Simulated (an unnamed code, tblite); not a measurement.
# TlF with GFN2-xTB from a Python script

These are simulated results from tblite 0.8.0, not measurements. The cell began as a measured structure and was relaxed with r2SCAN+rVV10 in plane waves (unnamed code). All runs are without spin polarisation.

The symmetry is Pbcm (No. 57, orthorhombic); a = 6.050 Å, b = 5.379 Å, c = 5.022 Å in the conventional setting, 20.43 Å³ an atom. Tl is surrounded by 4 F at 2.43–2.66 Å; F is surrounded by 4 Tl at 2.43–2.66 Å.

tblite solves periodic systems at the zone centre alone, so the script builds a cluster of 2×2×2 conventional cells (64 atoms), which folds in a coarse mesh of k points.

run.py reads:

```python
import json
from ase import Atoms
from ase.build import make_supercell
from ase.units import Bohr, GPa, Hartree
from tblite.interface import Calculator

atoms = Atoms(['Tl', 'Tl', 'Tl', 'Tl', 'F', 'F', 'F', 'F'],
              cell=[[5.02246889, 0.0, 0.0], [0.0, 5.37941437, 0.0], [0.0, 0.0, 6.04977239]],
              scaled_positions=[[0.75, 0.26320173, 0.544763217], [0.25, 0.73679827, 0.544763217], [0.75, 0.76320173, 0.021386783], [0.25, 0.23679827, 0.021386783], [0.75, 0.31868421, 0.146729144], [0.25, 0.68131579, 0.146729144], [0.75, 0.81868421, 0.419420856], [0.25, 0.18131579, 0.419420856]],
              pbc=True)
cluster = make_supercell(atoms, [[0, 0, -2], [0, 2, 0], [2, 0, 0]])
calc = Calculator('GFN2-xTB', cluster.numbers, cluster.positions / Bohr, lattice=cluster.cell[:] / Bohr, periodic=cluster.pbc)
calc.set('temperature', 0.02 / Hartree)
calc.set('max-iter', 150)
res = calc.singlepoint()
levels = res.get('orbital-energies') * Hartree
nv = round(res.get('orbital-occupations').sum() / 2)
cells = len(cluster) // len(atoms)
out = {'energy_per_cell': res.get('energy') * Hartree / cells, 'homo': levels[nv - 1], 'lumo': levels[nv],
       'stress': (-res.get('virial') * Hartree / cluster.get_volume() / GPa).tolist(), 'charges': res.get('charges')[:len(atoms)].tolist(), 'electrons': 2 * nv / cells}
json.dump(out, open('results.json', 'w'))
for key, value in out.items():
    print(key, value)
```

Command: `python run.py`.

The log:

```
------------------------------------------------------------
  cycle        total energy    energy error   density error
------------------------------------------------------------
      1     -194.3570897968  -1.9443005E+02   2.1516416E-01
      2     -10.53952037899   1.8381757E+02   5.4681289E-01
      3     -193.4400290995  -1.8290051E+02   1.7631079E-01
      4     -203.4164250379  -9.9763959E+00   8.5154043E-02
      5     -203.6506899832  -2.3426495E-01   8.1562810E-02
      6     -205.9153382667  -2.2646483E+00   1.6244182E-02
      7     -206.0227609487  -1.0742268E-01   3.5041619E-03
      8     -206.0202486195   2.5123292E-03   3.6254889E-03
      9     -206.0231825925  -2.9339730E-03   4.0856313E-04
     10     -206.0232342458  -5.1653278E-05   1.4854874E-04
     11     -206.0232418090  -7.5631628E-06   7.3422314E-06
     12     -206.0232417964   1.2599685E-08   9.1521329E-06
------------------------------------------------------------

energy_per_cell -700.7722453140061
homo -13.777392087142038
lumo -8.688776726885106
stress [[1.566832842952013, 5.202460978268225e-08, 2.1877331416520857e-15], [5.2024609832601884e-08, -0.8101008037914464, -2.6945177205351564e-15], [2.1928013290824666e-15, -2.690629141905961e-15, 1.9907900791643993]]
charges [0.17640929906830727, 0.1763701831044845, 0.17631029259869035, 0.17637940036049904, -0.1763651492686924, -0.17635235639602875, -0.17636003363403452, -0.17639163634180632]
electrons 40.0
```

The cycle table is in hartree for the whole cluster, and the lines after it are in eV (the energy for one cell). The printed stress is in GPa and positive in compression, and the pressure is its mean diagonal.

GFN2-xTB gives a gap of 5.09 eV. On the same cell, plane-wave PBE (unnamed code, 6×6×4 k points and the special points) gives a gap of 2.77 eV and r2SCAN a gap of 3.16 eV; on shared hosts these took about 26 and 50 core-seconds on the 8-atom cell. Spin-orbit coupling, left out in all these runs, can cut or reorder the gap by tenths of an eV, up to about 1 eV with Pb or Bi. xTB was fitted to molecules, so gaps, charges and pressures of solids can be far off, and the gap also depends on the size of the cluster.

The same script was run on cells scaled at fixed shape and fractional coordinates:

| volume (Å³/atom) | energy (meV/atom) | pressure (GPa, positive in compression) | gap (eV) |
| --- | --- | --- | --- |
| 17.98 | 98.3 | 13.07 | 5.55 |
| 19.21 | 26.2 | 6.08 | 5.32 |
| 20.43 | 0.0 | 0.92 | 5.09 |
| 21.66 | 5.9 | -1.25 | 4.83 |
| 22.88 | 23.8 | -5.67 | 4.59 |

The pressure crosses zero near 21.0 Å³/atom, but the curve is too rough for a fit.

xTB was fitted mostly to molecules, and a small cluster samples few k points, so gaps, pressures and kinks along a curve can be far from a solid's.

No spin-orbit coupling is included; it can move band edges with weight on the heavy atoms by tenths of an eV.
